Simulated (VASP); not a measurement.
# Li2S (Fm-3m) in VASP: a series of runs

Runs on Li2S. Level: PBE. Tasks: single point.

All numbers are computed with VASP 6.6.1; they aren't measurements. Logs are shortened: lines on timing, memory, paths and dates and some standing lists are left out, and cuts for length are marked.

### Step 1. The undisturbed crystal

The structure is cubic, space group Fm-3m (No. 225). Conventional cell: a = 5.708 Å, b = 5.708 Å, c = 5.708 Å, α = 90.00°, β = 90.00°, γ = 90.00°. Around Li (site symmetry -43m) lie 4 S at 2.47 Å. Around S (site symmetry m-3m) lie 8 Li at 2.47 Å.

### Step 2. Single point, PBE (strained and moved within the space group)

Input file INCAR:

```
PREC = Accurate ; ENCUT = 520
EDIFF = 1E-6 ; ISMEAR = 0
SIGMA = 0.02 ; LREAL = F
LASPH = T ; NELM = 100
ALGO = Normal ; ISIF = 2
LWAVE = F ; LCHARG = F
GGA = PE ; NBANDS = 13
```

Input file KPOINTS:

```
regular mesh
0
Gamma
  8 8 8
```

Input file POSCAR:

```
Li2S
1.0
    0.0000000000      2.9346255000      2.9346255000
    2.9346255000      0.0000000000      2.9346255000
    2.9346255000      2.9346255000      0.0000000000
Li S
2 1
Direct
    0.2500000000      0.2500000000      0.2500000000
    0.7500000000      0.7500000000      0.7500000000
    0.0000000000      0.0000000000      0.0000000000
```

Potentials or basis: VASP PAW PBE potentials, release 64 (Li_sv, S).

Started as:

```sh
> cat potpaw_PBE.64/Li_sv/POTCAR potpaw_PBE.64/S/POTCAR > POTCAR
> mpirun -np 1 vasp_std > vasp.out
```

OUTCAR:

```text
PREC = Accurate
   ENCUT = 520
   EDIFF = 1E-6
   ISMEAR = 0
   LREAL = F
   LASPH = T
   NELM = 100
   ISIF = 2
   GGA = PE

 ion  position               nearest neighbor table
   1  0.250  0.250  0.250-   3 2.54   3 2.54   3 2.54   3 2.54
   2  0.750  0.750  0.750-   3 2.54   3 2.54   3 2.54   3 2.54
   3  0.000  0.000  0.000-   1 2.54   2 2.54   2 2.54   2 2.54   2 2.54   1 2.54   1 2.54   1 2.54

  LATTYP: Found a face centered cubic cell.
 ALAT       =     5.8692510000

  Lattice vectors:

 A1 = (   0.0000000000,   2.9346255000,   2.9346255000)
 A2 = (   2.9346255000,   0.0000000000,   2.9346255000)
 A3 = (   2.9346255000,   2.9346255000,   0.0000000000)

Analysis of symmetry for initial positions (statically):
=====================================================================
 Subroutine PRICEL returns:
 Original cell was already a primitive cell.

 Routine SETGRP: Setting up the symmetry group for a
 face centered cubic supercell.

 Subroutine GETGRP returns: Found 48 space group operations
 (whereof 48 operations were pure point group operations)
 out of a pool of 48 trial point group operations.

The static configuration has the point symmetry O_h .

Analysis of symmetry for dynamics (positions and initial velocities):
=====================================================================
 Subroutine PRICEL returns:
 Original cell was already a primitive cell.

 Routine SETGRP: Setting up the symmetry group for a
 face centered cubic supercell.

 Subroutine GETGRP returns: Found 48 space group operations
 (whereof 48 operations were pure point group operations)
 out of a pool of 48 trial point group operations.

The dynamic configuration has the point symmetry O_h .

 Subroutine INISYM returns: Found 48 space group operations
 (whereof 48 operations are pure point group operations),
 and found     1 'primitive' translations

----------------------------------------------------------------------------------------

                                     Primitive cell

  volume of cell :      50.5461

  direct lattice vectors                    reciprocal lattice vectors
     0.000000000  2.934625500  2.934625500    -0.170379491  0.170379491  0.170379491
     2.934625500  0.000000000  2.934625500     0.170379491 -0.170379491  0.170379491
     2.934625500  2.934625500  0.000000000     0.170379491  0.170379491 -0.170379491

  length of vectors
     4.150187183  4.150187183  4.150187183     0.295105936  0.295105936  0.295105936

  position of ions in fractional coordinates (direct lattice)
     0.250000000  0.250000000  0.250000000
     0.750000000  0.750000000  0.750000000
     0.000000000  0.000000000  0.000000000

  ion indices of the primitive-cell ions
   primitive index   ion index
                 1           1
                 2           2
                 3           3

----------------------------------------------------------------------------------------

 KPOINTS: regular mesh

Automatic generation of k-mesh.
 Grid dimensions read from file:
 generate k-points for:    8    8    8

 Generating k-lattice:

  Cartesian coordinates                     Fractional coordinates (reciprocal lattice)
    -0.021297436  0.021297436  0.021297436     0.125000000  0.000000000  0.000000000
     0.021297436 -0.021297436  0.021297436     0.000000000  0.125000000  0.000000000
     0.021297436  0.021297436 -0.021297436     0.000000000  0.000000000  0.125000000

  Length of vectors
     0.036888242  0.036888242  0.036888242

  Shift w.r.t. Gamma in fractional coordinates (k-lattice)
     0.000000000  0.000000000  0.000000000

 Subroutine IBZKPT returns following result:
 ===========================================

 Found     29 irreducible k-points:

 Following reciprocal coordinates:
            Coordinates               Weight
  0.000000  0.000000  0.000000      1.000000
  0.125000  0.000000  0.000000      8.000000
  0.250000  0.000000  0.000000      8.000000
  0.375000  0.000000  0.000000      8.000000
  0.500000  0.000000  0.000000      4.000000
  0.125000  0.125000  0.000000      6.000000
[... 16 lines left out ...]
  0.500000  0.250000  0.125000     48.000000
 -0.375000  0.250000  0.125000     24.000000
 [... further k-points ...]
   k-points           NKPTS =     29   k-points in BZ     NKDIM =     29   number of bands    NBANDS=     13
   number of dos      NEDOS =    301   number of ions     NIONS =      3
   total plane-waves  NPLWV =  32768
   dimension x,y,z NGX =    32 NGY =   32 NGZ =   32
   dimension x,y,z NGXF=    64 NGYF=   64 NGZF=   64
   ions per type =               2   1
   NGX,Y,Z   is equivalent  to a cutoff of  12.82, 12.82, 12.82 a.u.
   NGXF,Y,Z  is equivalent  to a cutoff of  25.64, 25.64, 25.64 a.u.
 SYSTEM =  unknown system
   PREC   = accura    normal or accurate (medium, high low for compatibility)
   ISTART =      0    job   : 0-new  1-cont  2-samecut
   ICHARG =      2    charge: 1-file 2-atom 10-const
   ISPIN  =      1    spin polarized calculation?
   LNONCOLLINEAR =      F non collinear calculations
   LSORBIT =      F    spin-orbit coupling
   LASPH  =      T    aspherical Exc in radial PAW
   ENCUT  =  520.0 eV  38.22 Ry    6.18 a.u.   7.72  7.72  7.72*2*pi/ulx,y,z
   NELM   =    100;   NELMIN=  2; NELMDL= -5     # of ELM steps
   EDIFF  = 0.1E-05   stopping-criterion for ELM
   LREAL  =      F    real-space projection
   EDIFFG = 0.1E-04   stopping-criterion for IOM
   NSW    =      0    number of steps for IOM
   IBRION =     -1    ionic relax: 0-MD 1-quasi-New 2-CG
   NFREE  =      0    steps in history (QN), initial steepest desc. (CG)
   ISIF   =      2    stress and relaxation
   ISYM   =      2    0-nonsym 1-usesym 2-fastsym
   POTIM  = 0.5000    time-step for ionic-motion
   TEBEG  =    0.0;   TEEND  =   0.0 temperature during run
   PSTRESS=    0.0 pullay stress
   NELECT =      12.0000    total number of electrons
   NUPDOWN=      -1.0000    fix difference up-down
   EMIN   =  10.00;   EMAX   =-10.00  energy-range for DOS
   EFERMI =   0.00;   METHOD = LEGACY
   ISMEAR =     0;   SIGMA  =   0.02  broadening in eV -4-tet -1-fermi 0-gaus
   EFERMI_NEDOS =   21; number of points for ismear=-14 and -15
   IALGO  =     38    algorithm
   IMIX   =      4    mixing-type and parameters
     AMIX     =   0.40;   BMIX     =  1.00
     AMIX_MAG =   1.60;   BMIX_MAG =  1.00
  volume/ion in A,a.u.               =      16.85       113.70
  Fermi-wavevector in a.u.,A,eV,Ry     =   1.013692  1.915600 13.980951  1.027571
  Thomas-Fermi vector in A             =   2.146875
   LORBIT       =      0    0 simple, 1 ext, 2 COOP (PROOUT), +10 PAW based schemes
   GGA     = PE    functional components
   LHFCALC =     F    Hartree Fock is set to
   AEXX    =    0.0000 exact exchange contribution
   IVDW    =     0    specifies the selected vdW correction
   LEPSILON=     F    determine dielectric tensor
   LRPA    =     F    only Hartree local field effects (RPA)
 non-spin polarized calculation
 Gauss-broadening in eV      SIGMA  =   0.02
  energy-cutoff  :      520.00
  volume of cell :       50.55
 maximum number of plane-waves:      1380
   NGX = 15   NGY = 15   NGZ = 15

 number of electron      12.0000007 magnetization

 Free energy of the ion-electron system (eV)
  ---------------------------------------------------
  ext. energy  EPLUGINS =         0.00000000
  ---------------------------------------------------
  free energy    TOTEN  =       -11.95646023 eV

  energy without entropy =      -11.95646023  energy(sigma->0) =      -11.95646023

 E-fermi :   1.1889     XC(G=0):  -8.1777

 val. band max:        0.9505786077   @ k =   0.0000   0.0000   0.0000
 cond. band min:       4.3826936370   @ k =   0.5000   0.5000   0.0000
 fundamental gap:      3.4321150292
 Fermi energy:         1.1888847619

 k-point     1 :       0.0000    0.0000    0.0000
  band No.  band energies     occupation
      1     -43.4160      2.00000
      2     -43.3859      2.00000
      3      -9.8505      2.00000
      4       0.9506      2.00000
      5       0.9506      2.00000
      6       0.9506      2.00000
      7       4.7923      0.00000
      8       7.1247      0.00000
      9       7.1247      0.00000
     10       7.1247      0.00000
     11      11.8926      0.00000
     12      11.8926      0.00000
     13      12.9229      0.00000

 k-point     2 :       0.1250    0.0000    0.0000
  band No.  band energies     occupation
      1     -43.4148      2.00000
      2     -43.3869      2.00000
      3      -9.8021      2.00000
      4       0.4094      2.00000
      5       0.8743      2.00000
      6       0.8743      2.00000
      7       5.2218      0.00000
      8       7.3398      0.00000
      9       7.3398      0.00000
     10       7.4037      0.00000
     11      10.9363      0.00000
     12      10.9363      0.00000
     13      13.0277      0.00000

 k-point     3 :       0.2500    0.0000    0.0000
  band No.  band energies     occupation
      1     -43.4113      2.00000
      2     -43.3901      2.00000
      3      -9.6786      2.00000
      4      -0.5772      2.00000
      5       0.7073      2.00000
      6       0.7073      2.00000
      7       5.9198      0.00000
      8       7.6465      0.00000
      9       7.6465      0.00000
     10       8.0776      0.00000
     11      10.5604      0.00000
     12      10.5604      0.00000
     13      13.3536      0.00000
[... 305 lines left out ...]
 k-point    23 :       0.5000    0.2500    0.1250
  band No.  band energies     occupation
      1     -43.4051      2.00000
      2     -43.3958      2.00000
      3      -9.4764      2.00000
      4      -1.1657      2.00000
      5      -0.1420      2.00000
      6       0.2829      2.00000
      7       6.5092      0.00000
      8       7.4531      0.00000
      9       8.6968      0.00000
     10       9.0587      0.00000
     11      10.5241      0.00000
     12      12.7633      0.00000
     13      14.2616      0.00000

 k-point    24 :      -0.3750    0.2500    0.1250
  band No.  band energies     occupation
      1     -43.4004      2.00000
      2     -43.4004      2.00000
      3      -9.4289      2.00000
      4      -1.3695      2.00000
      5      -0.1676      2.00000
      6       0.1562      2.00000
      7       6.7029      0.00000
      8       7.2807      0.00000
      9       8.9978      0.00000
     10       9.5440      0.00000
     11      10.8863      0.00000
     12      12.0854      0.00000
     13      13.8422      0.00000

 [... further k-points ...]
[... 5 lines left out ...]
  --------------------------------------------------------------------------------------
  -------------------------------------------------------------------------------------
  Total       -0.9475859     -0.9475859     -0.9475859      0.0000000      0.0000000     -0.0000000
  in kB      -30.0359306    -30.0359306    -30.0359306      0.0000000      0.0000000     -0.0000000
  external PRESSURE =     -30.0359306 kB  Pullay stress =       0.0000000 kB

 VOLUME and BASIS-vectors are now :
 -----------------------------------------------------------------------------
  energy-cutoff  :      520.00
  volume of cell :       50.55
      direct lattice vectors                 reciprocal lattice vectors
     0.000000000  2.934625500  2.934625500    -0.170379491  0.170379491  0.170379491
     2.934625500  0.000000000  2.934625500     0.170379491 -0.170379491  0.170379491
     2.934625500  2.934625500  0.000000000     0.170379491  0.170379491 -0.170379491

 POSITION                                       TOTAL-FORCE (eV/Angst)
 -----------------------------------------------------------------------------------
      1.46731      1.46731      1.46731        -0.000000     -0.000000     -0.000000
      4.40194      4.40194      4.40194         0.000000      0.000000      0.000000
      0.00000      0.00000      0.00000         0.000000      0.000000      0.000000
 -----------------------------------------------------------------------------------
    total drift:                                0.000000     -0.000000      0.000000

  FREE ENERGIE OF THE ION-ELECTRON SYSTEM (eV)
  ---------------------------------------------------
  free  energy   TOTEN  =       -11.9564602337 eV

  energy  without entropy=      -11.9564602337  energy(sigma->0) =      -11.95646023
```

Wall time 18 s (1 thread of Intel Xeon Platinum 8175M at 2.50GHz (Skylake/Cascade Lake), shared host); peak memory 0.17 GiB.

What came out:

```
Free energy            : -11.9565 eV
Band gap on the k mesh : 3.43 eV, indirect (least direct gap 3.84 eV)
```

Levels at points of the mesh, in eV from the valence-band top:
```csv
k point,band 3,band 4,band 5,band 6,band 7,band 8,band 9,band 10
"(0.00, 0.00, 0.00)",-10.80,0.00,0.00,0.00,3.84,6.17,6.17,6.17
"(0.50, 0.00, 0.00)",-10.44,-2.60,-0.45,-0.45,5.70,6.52,6.52,7.98
"(0.50, 0.50, 0.00)",-10.33,-1.98,-1.25,-1.25,3.43,6.85,10.46,10.46
```

Caveat: the cutoff is under 1.25 times the usual one of these potentials, so pressure, stress and relaxed cells hold a basis-set (Pulay) error.

### Step 3. Single point, PBE (all atoms moved at random, cell strained at random)

Input file INCAR:

```
  PREC = Accurate
  ENCUT = 520
  EDIFF = 1E-6
  ISMEAR = 0
  SIGMA = 0.02
  LREAL = False
  LASPH = True
  NELM = 100
  ALGO = Fast
  ISIF = 2
  LWAVE = False
  LCHARG = True
  GGA = PE
  LELF = True
  LVHAR = True
  NBANDS = 13
```

KPOINTS is that of step 2.

Input file POSCAR:

```
Li2S
1.0
   -0.0020548800      2.8045116400      2.8235192800
    2.7781121400      0.0319648000      2.7894996000
    2.8331372600      2.8255170800     -0.0230603200
Li S
2 1
Direct
    0.3090014015      0.2291800981      0.2381359495
    0.7409845830      0.7570532586      0.7458409250
   -0.0499859846      0.0137666433      0.0160231254
```

Potentials or basis: VASP PAW PBE potentials, release 64 (Li_sv, S).

Started as:

```sh
> cat potpaw_PBE.64/Li_sv/POTCAR potpaw_PBE.64/S/POTCAR > POTCAR
> mpirun -np 1 vasp_std > vasp.out
```

Wall time 5.5 min (1 thread of Intel Xeon Platinum 8175M at 2.50GHz (Skylake/Cascade Lake), shared host); peak memory 0.25 GiB.

It converged, with:

| Quantity | Value |
| --- | --- |
| Free energy | -11.7158 eV |
| Largest force | 1.825 eV/Å |
| Band gap on the k mesh | 3.19 eV, indirect (least direct gap 4.29 eV) |

Forces in eV/Å, atoms in the order of the input:
```
Li   0.997 -1.080 -1.035
Li   0.048  0.036 -0.038
S   -1.045  1.044  1.073
```

Levels at points of the mesh, in eV from the valence-band top:
```tsv
k point	band 3	band 4	band 5	band 6	band 7	band 8	band 9	band 10
(0.00, 0.00, 0.00)	-11.26	-0.44	-0.11	0.00	4.29	6.07	6.35	6.46
(0.50, 0.00, 0.00)	-10.85	-3.10	-0.66	-0.59	6.20	6.66	6.76	8.42
(0.00, 0.50, 0.00)	-10.77	-3.12	-0.92	-0.59	6.02	6.07	6.66	8.44
(0.50, 0.50, 0.00)	-10.69	-2.38	-1.64	-1.55	3.24	6.94	11.04	11.21
(0.00, 0.00, 0.50)	-10.83	-3.12	-0.78	-0.48	6.04	6.32	6.91	8.41
(0.50, 0.00, 0.50)	-10.68	-2.37	-1.75	-1.50	3.20	6.94	11.13	11.42
(0.00, 0.50, 0.50)	-10.69	-2.37	-1.62	-1.58	3.19	6.89	11.03	11.43
(0.50, 0.50, 0.50)	-10.79	-3.12	-0.86	-0.55	6.02	6.23	6.73	8.39
```

Caveat: the cutoff is under 1.25 times the usual one of these potentials, so pressure, stress and relaxed cells hold a basis-set (Pulay) error; forces of over 1 eV/Å show positions far from the minimum, so gaps and moduli don't describe the material at rest. A k mesh can miss the band edges.

### Step 4. Single point, PBE (strained and moved within a subgroup)

Input file INCAR:

```
SYSTEM = Li2S
PREC     = Accurate       ! precision mode
ENCUT    = 520            ! plane-wave cutoff, eV
EDIFF    = 1E-6           ! SCF threshold, eV
ISMEAR   = 0              ! smearing method
SIGMA    = 0.02           ! smearing width, eV
LREAL    = .False.        ! projectors in reciprocal space
LASPH    = .True.         ! aspherical terms in the spheres
NELM     = 100            ! most SCF steps
ALGO     = Normal         ! electronic algorithm
ISIF     = 2              ! what is computed and relaxed
LWAVE    = .False.        ! write WAVECAR
LCHARG   = .True.         ! write CHGCAR
GGA      = PE             ! functional
LELF     = .True.         ! ELF
LVHAR    = .True.       
NBANDS   = 13             ! bands
```

Input file KPOINTS:

```
regular mesh
0
Gamma
  8 8 8
  0 0 0
```

Input file POSCAR:

```
Li2S
1.0
    0.0000000000      2.8302261800      2.5733661800
    2.8302261800      0.0000000000      2.5733661800
    2.8302261800      2.8302261800      0.0000000000
Li S
2 1
Direct
    0.2500000000      0.2500000000      0.2500000000
    0.7500000000      0.7500000000      0.7500000000
    0.0000000000      0.0000000000      0.0000000000
```

Started as:

```sh
> cat potpaw_PBE.64/Li_sv/POTCAR potpaw_PBE.64/S/POTCAR > POTCAR
> mpirun -np 1 vasp_std > vasp.out
```

Run time: 43 s. Hardware: 1 thread of Intel Xeon Platinum 8175M at 2.50GHz (Skylake/Cascade Lake), shared host; peak memory 0.17 GiB.

Results (log left out):

- Free energy: -11.8523 eV
- Band gap on the k mesh: 2.83 eV, indirect (least direct gap 4.70 eV)

Levels at points of the mesh, in eV from the valence-band top:
| k point | band 2 | band 3 | band 4 | band 5 | band 6 | band 7 | band 8 | band 9 | band 10 | band 11 |
| --- | --- | --- | --- | --- | --- | --- | --- | --- | --- | --- |
| (0.00, 0.00, 0.00) | -44.17 | -11.54 | -0.28 | -0.28 | 0.00 | 4.70 | 5.89 | 6.22 | 6.22 | 10.47 |
| (0.50, 0.00, 0.00) | -44.20 | -11.00 | -3.45 | -1.05 | -0.52 | 6.03 | 6.04 | 7.31 | 8.83 | 12.69 |
| (0.50, 0.50, 0.00) | -44.20 | -10.72 | -2.35 | -2.18 | -2.18 | 2.83 | 6.92 | 11.71 | 11.71 | 12.61 |
| (0.50, 0.00, 0.50) | -44.18 | -10.92 | -2.72 | -1.66 | -1.66 | 3.27 | 7.38 | 10.68 | 11.73 | 12.71 |

Caveat: the cutoff is under 1.25 times the usual one of these potentials, so pressure, stress and relaxed cells hold a basis-set (Pulay) error. A k mesh can miss the band edges.

### Step 5. The runs side by side

| cell | gap on the mesh (eV) |
| --- | --- |
| strained and moved within the space group | 3.43 |
| all atoms moved at random, cell strained at random | 3.19 |
| strained and moved within a subgroup | 2.83 |

Alike in all rows: task single point; level PBE; potentials or basis VASP PAW PBE potentials, release 64 (Li_sv, S); no spin polarisation; k mesh 8 × 8 × 8; cutoff (eV) 520; smearing gaussian 0.02 eV.

Caveats: the cutoff is under 1.25 times the usual one of these potentials, so pressure, stress and relaxed cells hold a basis-set (Pulay) error; forces of over 1 eV/Å show positions far from the minimum, so gaps and moduli don't describe the material at rest (some runs).

Total energies depend on the potentials used, so only differences within one code and one set of settings carry meaning.
